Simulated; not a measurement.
# GdPd3: the cost of one run

Program: an electronic-structure code. Level of theory: DFT, PBE, PAW with the program's default frozen-core files, scalar-relativistic. These are calculated values, not measurements.

1 further run of the same task is left out (it didn't finish).

## Step 1: Starting point

Symmetry: Pm-3m, No. 221, cubic system. Conventional cell: a = 4.080 Å, b = 4.080 Å, c = 4.080 Å, α = 90.00°, β = 90.00°, γ = 90.00°. Gd (site symmetry m-3m) has 12 Pd at 2.88 Å as nearest neighbours. Pd (site symmetry 4/mmm) is surrounded by 4 Gd at 2.88 Å and 8 Pd at 2.88 Å.

Structure file:

```cif
data_structure
_symmetry_space_group_name_H-M 'P 1'
_symmetry_Int_Tables_number 1
_cell_length_a 4.0800
_cell_length_b 4.0800
_cell_length_c 4.0800
_cell_angle_alpha 90.000
_cell_angle_beta 90.000
_cell_angle_gamma 90.000
_cell_volume 67.92
loop_
_atom_site_label
_atom_site_type_symbol
_atom_site_fract_x
_atom_site_fract_y
_atom_site_fract_z
_atom_site_occupancy
Gd1 Gd 0.00000 0.00000 0.00000 1
Pd1 Pd 0.00000 0.50000 0.50000 1
Pd2 Pd 0.50000 0.00000 0.50000 1
Pd3 Pd 0.50000 0.50000 0.00000 1
```

Atoms are numbered in the order of the input: Gd1, Pd2, Pd3, Pd4.

## Step 2: Free moments from the typed start, PAW

input.yaml reads:

```yaml
crystal:
  lattice:
    - [4.08, 0.0, 0.0]
    - [0.0, 4.08, 0.0]
    - [0.0, 0.0, 4.08]
  atoms:
    - { symbol: Gd, position: [0.0, 0.0, 0.0], spin: 7.0 }
    - { symbol: Pd, position: [0.0, 0.5, 0.5] }
    - { symbol: Pd, position: [0.5, 0.0, 0.5] }
    - { symbol: Pd, position: [0.5, 0.5, 0.0] }
magnetization:
  spin_polarized: true
kpoints:
  mp_grid: { grid: [8, 8, 8] }
scf:
  occupations: { method: fermi_dirac, width: 0.05 }
hamiltonian:
  xc: pbe
  pseudopotentials: { kind: paw }
output:
  forces: true
  stress: true
  eigenvalues: true
```

The run is started by

```bash
$ dft run input.yaml --threads 2 --pin off --max-ram 6144MiB --backend cpu --events-out ev --progress --plain --runs-dir out
```

**Question.** How long does this run take on 2 threads of Arm Neoverse V1, shared host, and how much memory does it need?

About 11 s, with a peak of 0.53 GiB.
